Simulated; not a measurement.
# MgSi (P1): convergence with wavefunction cutoff

Aim: find how far wavefunction cutoff must go before the results for MgSi settle, at r2SCAN. This setting moves, with any that are tied to it; all else stays.

Program: an electronic-structure code. These are calculated values, not measurements. Logs are shortened: lines on timing, memory, paths and dates and some standing lists are left out, and cuts for length are marked.

## (1) The cell of the first run

The typed cell holds 4 atoms: a = 5.533 Å, b = 5.533 Å, c = 4.776 Å, α = 109.48°, β = 109.48°, γ = 31.09°.

The cell comes from a database or a generator and needn't be the stable form of this composition.

The cell isn't the ideal one: atoms moved at random, drawn with an rms of 0.05 Å.

## (2) With wavefunction cutoff 200 eV

Contents of input.yaml:

```yaml
crystal:
  lattice:
    - [5.330401, -1.48281, 0.0]
    - [5.330401, 1.48281, 0.0]
    - [-1.652705, 0.0, 4.480628]
  atoms:
    - { symbol: Si, position: [0.352879, 0.347042, 0.161081] }
    - { symbol: Si, position: [0.66578, 0.642541, 0.854637] }
    - { symbol: Mg, position: [0.098763, 0.112836, 0.322274] }
    - { symbol: Mg, position: [0.907431, 0.895376, 0.688587] }
hamiltonian:
  xc: r2scan
  pseudopotentials: { kind: paw }
kpoints:
  mp_grid: { grid: [7, 7, 5] }
scf:
  occupations: { method: methfessel_paxton, width: 0.05 }
output:
  forces: true
  stress: true
  eigenvalues: true
basis:
  ecutwfc: "200 eV"
```

Potentials or basis: built-in PAW.

Launch:

```
dft run input.yaml --threads 2 --pin off --max-ram 5632MiB --backend cpu --events-out ev --progress --plain --runs-dir out
```

Standard output:

```text
Warning: basis.ecutwfc = 200 eV is below the records' recommended 500 eV, and the density's cutoff is lower with it unless basis.ecutrho_ratio is high enough to keep the records' density cutoff: compare with a run at a higher cutoff
Warning: RAYON_NUM_THREADS=2 ignored (pool sized by the plan → 2); use --threads N
Engine: dft, aarch64-unknown-linux-gnu
Pseudopotentials: kind: paw
Pseudopotential: Si, paw, valence charge 4, recommended cutoff 500 eV (meta_gga), Si.paw
Pseudopotential: Mg, paw, valence charge 10, recommended cutoff 500 eV (meta_gga), Mg.paw
Functional definition: r2SCAN
  parameter k0 = 0.174
  parameter k1 = 0.065
  parameter a1 = 4.9479
  exchange = r2scan_x(k0 = k0, k1 = k1, a1 = a1)
  correlation = r2scan_c
Crystal: 4 atoms, lattice volume = 70.830 Å³
Basis set: ecut = 200 eV, 467 PW (Γ), exchange–correlation on 108×108×96 points (64 copies of the dense FFT grid, shifted against one another)
Bands: 18, of which v1, the nominal top of the filled ones, is band 14 counted from 1 (13 counted from 0)
Symmetry: 1 space group operations
Space group: P1 (ITA 1), of the structure as read, at distance tolerance 4.1e-5 Å
k-points: 123 of 245 (time reversal used)
Non-local potential: Si, projectors of the file, l = 0: 2, l = 1: 2, l = 2: 2
Non-local potential: Mg, projectors of the file, l = 0: 3, l = 1: 2, l = 2: 1
PAW form: soft (Blöchl's): semilocal exchange-correlation on the pseudo side does not see the compensation charge
PAW frozen core: Si, regenerated for the run's functional (the file was generated under x = pbe(κ = 0.804, μ = 0.2195149727645171), c = pbe(β = 0.06672455060314922))
PAW frozen core: Mg, regenerated for the run's functional (the file was generated under x = pbe(κ = 0.804, μ = 0.2195149727645171), c = pbe(β = 0.06672455060314922))
PAW one-centre angular grid: Si, 302 points (default); XC on 160 Gauss nodes
PAW one-centre angular grid: Mg, 302 points (default); XC on 224 Gauss nodes
Initial density: superposition of atomic densities (neutral atoms: chi_scale 0, normalization atom), corrected by the library's trained network
Initial wavefunctions: pseudopotential atomic-orbital guess
Functional: x = r2scan, c = r2scan; τ floored in thin density (d = 2e-4 eV/Å³)
SCF iter   1: F=—  HF=-5126.241533 eV  |F-HF|=—  |Δ(HF+E_count)|=         —  Δρ=1.57e-2  dr2=7.98e-2  dr2_τ=3.70e-2  ethr=1.77e-3  ⟨swp⟩=5.7  Hψ=10576  notcnv=0
preconditioner: auto → none  [insulator: Δε(μ)=0.041 eV  Ē_g=7.502 eV  σ=0.050 eV  W_gap=0.56  n_scr=12 (ndim 8)  ℏωp=15.3 eV  f_vac=0.000  D(μ)=0.91/eV (n_scr^D=6)  ε∞_Penn≈5.2]
SCF iter   2: F=—  HF=-5126.248427 eV  |F-HF|=—  |Δ(HF+E_count)|=   6.89e-3  S|Δr|=    0.00e0  Δρ=5.95e-3  dr2=1.16e-2  dr2_τ=1.42e-3  ethr=2.85e-4  ⟨swp⟩=2.1  Hψ=5393  notcnv=0  defer=27
SCF iter   3: F=—  HF=-5126.253767 eV  |F-HF|=—  |Δ(HF+E_count)|=   5.34e-3  S|Δr|=    0.00e0  Δρ=2.06e-3  dr2=5.54e-3  dr2_τ=2.95e-4  ethr=4.13e-5  ⟨swp⟩=2.0  Hψ=4132  notcnv=0  defer=27
SCF iter   4: F=—  HF=-5126.253382 eV  |F-HF|=—  |Δ(HF+E_count)|=   3.86e-4  S|Δr|=    0.00e0  Δρ=7.02e-4  dr2=2.28e-4  dr2_τ=3.81e-5  ethr=1.98e-5  ⟨swp⟩=2.0  Hψ=2748  notcnv=0  defer=27
SCF iter   5: F=—  HF=-5126.253618 eV  |F-HF|=—  |Δ(HF+E_count)|=   2.36e-4  S|Δr|=    0.00e0  Δρ=2.11e-4  dr2=4.81e-5  dr2_τ=1.42e-6  ethr=8.13e-7  ⟨swp⟩=2.0  Hψ=2864  notcnv=0  defer=27
SCF iter   6: F=—  HF=-5126.253630 eV  |F-HF|=—  |Δ(HF+E_count)|=   1.19e-5  S|Δr|=    0.00e0  Δρ=4.94e-5  dr2=2.03e-6  dr2_τ=1.81e-8  ethr=1.72e-7  ⟨swp⟩=2.0  Hψ=2853  notcnv=0  defer=27
SCF iter   7: F=—  HF=-5126.253631 eV  |F-HF|=—  |Δ(HF+E_count)|=   1.54e-6  S|Δr|=    0.00e0  Δρ=2.37e-5  dr2=7.69e-7  dr2_τ=4.09e-9  ethr=7.26e-9  ⟨swp⟩=2.0  Hψ=2941  notcnv=0  defer=27
SCF iter   8: F=—  HF=-5126.253631 eV  |F-HF|=—  |Δ(HF+E_count)|=   1.43e-8  S|Δr|=    0.00e0  Δρ=9.57e-6  dr2=1.07e-7  dr2_τ=9.72e-10  ethr=2.75e-9  ⟨swp⟩=2.0  Hψ=2779  notcnv=0  defer=27
SCF iter   9: F=-5126.253631 eV  HF=-5126.253631 eV  |F-HF|=2.89e-10  |Δ(HF+E_count)|=   1.08e-9  S|Δr|=    0.00e0  Δρ=2.51e-6  dr2=5.96e-9  dr2_τ=8.62e-11  ethr=3.57e-10  ⟨swp⟩=4.9  Hψ=7161  notcnv=0
SCF 1 converged in 9 iterations: F = -5126.253631 eV  dr2 = 5.96e-9
SCF converged after 9 iterations
Stability not checked: this state was not tested for a lower state beside it, because cold or Methfessel-Paxton smearing, or corrected tetrahedra, fill the levels in a way that the test cannot read (fill_not_monotonic; see scf.lower_state_search)
Free energy (F): -5126.253631 eV
Harris-Foulkes:  -5126.253631 eV  (|F-HF|=2.89e-10)
Internal energy: -5126.253576 eV  (E = F + TS)
E sigma→0 (E₀):  -5126.253617 eV
Entropy (-TS):   -0.000055 eV (-0.014 meV/atom)
Fermi energy:    8.301200 eV
--- Per-component energies (eV) ---
  E_band       = -691.027123
  E_kinetic    = 244.605184
  E_local      = -3299.374742  (includes V_loc(G=0)·N_el)
  E_nonlocal   = 235.576056
  E_hartree    = 1203.745030
  E_xc         = -158.976556
  E_vxc        = -181.700200  (∫ρ·V_xc dr)
  E_paw        = -1636.930764  (= ΣΔE_a)
  E_vpaw       = -107.350980  (= ΣTr[D̂ρ^β])
  E_aug_tail   = 0.002673  (compensation charges beyond the density's cutoff)
  E_vtau       = 9.725433  (kinetic-family band-sum trace: ∫τ·v_τ [+ j·A + Jᵃ·Aᵃ] dr)
  E_ewald      = -1714.695175
  E_core_change = -0.205282  (= ΣΔE_core)
  E_smearing   = -0.000055  (= −TS)
  E_closure    = 0.000000  (closes the sum)
  Σ components = -5126.253631   (vs F -5126.253631, Δ=0.00e0)
--- Forces (eV/Å), atoms counted from 1 ---
  atom   1  Si     0.25873940    -0.00503956     0.25330523
  atom   2  Si    -0.13935207     0.07078483    -0.36846854
  atom   3  Mg     0.13738828    -0.07234363     0.04788851
  atom   4  Mg    -0.25616276     0.00661241     0.06739281
  max |Σ_I F_I| component: 6.13e-4 eV/Å
--- Stress (GPa, compression-positive) ---
       -0.287690       0.043719      -0.012339
        0.043719      -3.175144       0.091303
       -0.012340       0.091303       0.096339
  P = ⅓ Tr σ = -1.1222 GPa (-11.222 kbar)
--- Band table (eV; the first three rows and the last of 123) ---
  k-point 0: bands = ["-71.9278", "-71.9259", "-36.9183", "-36.9080", "-36.9027", "-36.8709", "-36.8553", "-36.8503", "-4.1710", "1.0123", "2.5667", "4.5673", "5.0891", "7.3368", "7.8293", "11.9149", "14.3171", "14.3919"]
  k-point 1: bands = ["-71.9216", "-71.9180", "-36.8932", "-36.8791", "-36.8525", "-36.8345", "-36.8250", "-36.8019", "-3.9745", "0.3142", "3.1066", "3.5688", "5.0158", "8.4805", "9.5400", "11.5672", "11.9109", "14.5631"]
  k-point 2: bands = ["-71.9230", "-71.9164", "-36.9025", "-36.8955", "-36.8359", "-36.8265", "-36.8222", "-36.7939", "-3.5571", "-0.6286", "2.6813", "3.4904", "5.6567", "8.6040", "11.4658", "11.9031", "12.8728", "14.6670"]
  k-point 122: bands = ["-71.9250", "-71.9167", "-36.9314", "-36.8952", "-36.8687", "-36.8479", "-36.8314", "-36.7678", "-0.3022", "1.1661", "2.5096", "5.1828", "6.2366", "7.6369", "8.6925", "9.1298", "10.3494", "10.9081"]
```

Wall time 5.6 s (2 threads of Arm Neoverse V2, shared host); peak memory 0.4 GiB.

Results:

| Quantity | Value |
| --- | --- |
| Free energy | -5126.2536 eV |
| Pressure | -1.1 GPa |
| Largest force | 0.400 eV/Å |
| Band gap on the k mesh | none (metal or under the smearing width) |

## (3) With wavefunction cutoff 250 eV

input.yaml: that of step 2 with these lines changed.

```diff
@@ -22,2 +22,2 @@
 basis:
-  ecutwfc: "200 eV"
+  ecutwfc: "250 eV"
```

Potentials or basis: built-in PAW.

Launch:

```
dft run input.yaml --threads 2 --pin off --max-ram 5632MiB --backend cpu --events-out ev --progress --plain --runs-dir out
```

It took 6.5 s on 2 threads of Arm Neoverse V2, shared host; peak memory 0.43 GiB.

Results:

* Free energy: -5129.7218 eV
* Pressure: -0.9 GPa
* Largest force: 0.361 eV/Å
* Band gap on the k mesh: none (metal or under the smearing width)

## (4) With wavefunction cutoff 300 eV

input.yaml: that of step 3 with these lines changed.

```diff
@@ -22,2 +22,2 @@
 basis:
-  ecutwfc: "250 eV"
+  ecutwfc: "300 eV"
```

Launch:

```
dft run input.yaml --threads 2 --pin off --max-ram 5632MiB --backend cpu --events-out ev --progress --plain --runs-dir out
```

Run time: 9.1 s. Hardware: 2 threads of Arm Neoverse V2, shared host; peak memory 0.49 GiB.

Results:

```
Free energy            : -5130.2019 eV
Pressure               : -0.9 GPa
Largest force          : 0.376 eV/Å
Band gap on the k mesh : none (metal or under the smearing width)
```

## (5) With wavefunction cutoff 350 eV

input.yaml: that of step 4 with these lines changed.

```diff
@@ -22,2 +22,2 @@
 basis:
-  ecutwfc: "300 eV"
+  ecutwfc: "350 eV"
```

Launch:

```
dft run input.yaml --threads 2 --pin off --max-ram 5632MiB --backend cpu --events-out ev --progress --plain --runs-dir out
```

Run time: 11 s. Hardware: 2 threads of Arm Neoverse V2, shared host; peak memory 0.56 GiB.

Results:

| Item | Value |
| --- | --- |
| Free energy | -5130.2821 eV |
| Pressure | -0.9 GPa |
| Largest force | 0.365 eV/Å |
| Band gap on the k mesh | none (metal or under the smearing width) |

## (6) With wavefunction cutoff 400 eV

input.yaml: that of step 5 with these lines changed.

```diff
@@ -22,2 +22,2 @@
 basis:
-  ecutwfc: "350 eV"
+  ecutwfc: "400 eV"
```

Potentials or basis: built-in PAW.

Launch:

```
dft run input.yaml --threads 2 --pin off --max-ram 5632MiB --backend cpu --events-out ev --progress --plain --runs-dir out
```

Wall time 15 s (2 threads of Arm Neoverse V2, shared host); peak memory 0.65 GiB.

The run converged. Its results:

| Item | Value |
| --- | --- |
| Free energy | -5130.2966 eV |
| Pressure | -0.9 GPa |
| Largest force | 0.363 eV/Å |
| Band gap on the k mesh | none (metal or under the smearing width) |

## (7) With wavefunction cutoff 450 eV

input.yaml: that of step 6 with these lines changed.

```diff
@@ -22,2 +22,2 @@
 basis:
-  ecutwfc: "400 eV"
+  ecutwfc: "450 eV"
```

Launch:

```
dft run input.yaml --threads 2 --pin off --max-ram 5632MiB --backend cpu --events-out ev --progress --plain --runs-dir out
```

It took 16 s on 2 threads of Arm Neoverse V2, shared host; peak memory 0.66 GiB.

The run converged. Its results:

* Free energy: -5130.2990 eV
* Pressure: -0.9 GPa
* Largest force: 0.364 eV/Å
* Band gap on the k mesh: none (metal or under the smearing width)

## (8) With wavefunction cutoff 500 eV

input.yaml: that of step 7 with these lines changed.

```diff
@@ -22,2 +22,2 @@
 basis:
-  ecutwfc: "450 eV"
+  ecutwfc: "500 eV"
```

Launch:

```
dft run input.yaml --threads 2 --pin off --max-ram 5632MiB --backend cpu --events-out ev --progress --plain --runs-dir out
```

Wall time 18 s (2 threads of Arm Neoverse V2, shared host); peak memory 0.76 GiB.

Results (log left out):

```
Free energy            : -5130.3002 eV
Pressure               : -0.9 GPa
Largest force          : 0.364 eV/Å
Band gap on the k mesh : none (metal or under the smearing width)
```

## (9) With wavefunction cutoff 600 eV

input.yaml: that of step 8 with these lines changed.

```diff
@@ -22,2 +22,2 @@
 basis:
-  ecutwfc: "500 eV"
+  ecutwfc: "600 eV"
```

Potentials or basis: built-in PAW.

Launch:

```
dft run input.yaml --threads 2 --pin off --max-ram 5632MiB --backend cpu --events-out ev --progress --plain --runs-dir out
```

Wall time 20 s (2 threads of Arm Neoverse V2, shared host); peak memory 0.72 GiB.

Results (log left out):

```
Free energy            : -5130.3029 eV
Pressure               : -0.9 GPa
Largest force          : 0.364 eV/Å
Band gap on the k mesh : none (metal or under the smearing width)
```

## (10) With wavefunction cutoff 800 eV

input.yaml: that of step 9 with these lines changed.

```diff
@@ -22,2 +22,2 @@
 basis:
-  ecutwfc: "600 eV"
+  ecutwfc: "800 eV"
```

Launch:

```
dft run input.yaml --threads 2 --pin off --max-ram 5632MiB --backend cpu --events-out ev --progress --plain --runs-dir out
```

Run time: 36 s. Hardware: 2 threads of Arm Neoverse V2, shared host; peak memory 0.99 GiB.

The run converged. Its results:

* Free energy: -5130.3046 eV
* Pressure: -0.9 GPa
* Largest force: 0.364 eV/Å
* Band gap on the k mesh: none (metal or under the smearing width)

## (11) Result

```tsv
wavefunction cutoff	energy less the tightest run, at zero smearing (meV/atom)	pressure (GPa)	largest force (eV/Å)	SCF cycles	CPU time (s)	peak memory (GiB)
200 eV	1012.74	-1.12	0.400	9	11	0.4
250 eV	145.71	-0.85	0.361	7	13	0.43
300 eV	25.68	-0.87	0.376	7	18	0.49
350 eV	5.64	-0.85	0.365	7	23	0.56
400 eV	2.00	-0.87	0.363	8	29	0.65
450 eV	1.41	-0.88	0.364	8	33	0.66
500 eV	1.11	-0.88	0.364	8	36	0.76
600 eV	0.45	-0.89	0.364	8	39	0.72
800 eV	0.00	-0.89	0.364	8	71	0.99
```

Against the tightest run, the energy stays within 1 meV/atom from 600 eV on; the pressure stays within 0.1 GPa from 250 eV on; the largest force stays within 0.005 eV/Å from 350 eV on. The tightest run that finished is the yardstick and may itself not be fully converged.

Caveats: the PAW data sets come from PBE, with cores solved anew for the run's functional, which leaves a small shift of forces and pressure.
